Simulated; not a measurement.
Crystal: SiC (Moissanite 3C).

```
Si C
1.0
     0.00000    2.17900    2.17900
     2.17900    0.00000    2.17900
     2.17900    2.17900    0.00000
Si C
1 1
Direct
  0.00000 0.00000 0.00000
  0.75000 0.75000 0.75000
```

Base run:

* Program: an electronic-structure code
* Functional: PBE
* Potentials or basis: all-electron LAPW, scalar-relativistic
* Cutoff: 349 eV
* Density cutoff: 1395 eV
* Basis error allowed: 0.001 eV/atom
* k mesh: 10 × 10 × 10
* Occupations: fermi-dirac, width 0.05 eV
* Spin: no spin polarisation

Its results: band gap on the k mesh 1.36 eV, indirect (least direct gap 4.55 eV); pressure 3.3 GPa.

The run is repeated on the same cell with these changes: functional from PBE to RPBE. What comes out?

Band gap on the k mesh 1.37 eV, indirect (least direct gap 4.56 eV); pressure 6.5 GPa.

RPBE binds less tightly than PBE, so the same cell stands under more pressure.

Not every run made on this cell is shown here.

Wall time of the runs with 2 atoms in the input: RPBE band structure, 6.6 s on one thread of Intel Xeon Platinum 8375C (Ice Lake); PBE single point, 11 s on one thread of AMD EPYC 7R43 (Zen 3). This isn't a like-for-like benchmark. The hosts were shared with other jobs. The program was a development build.
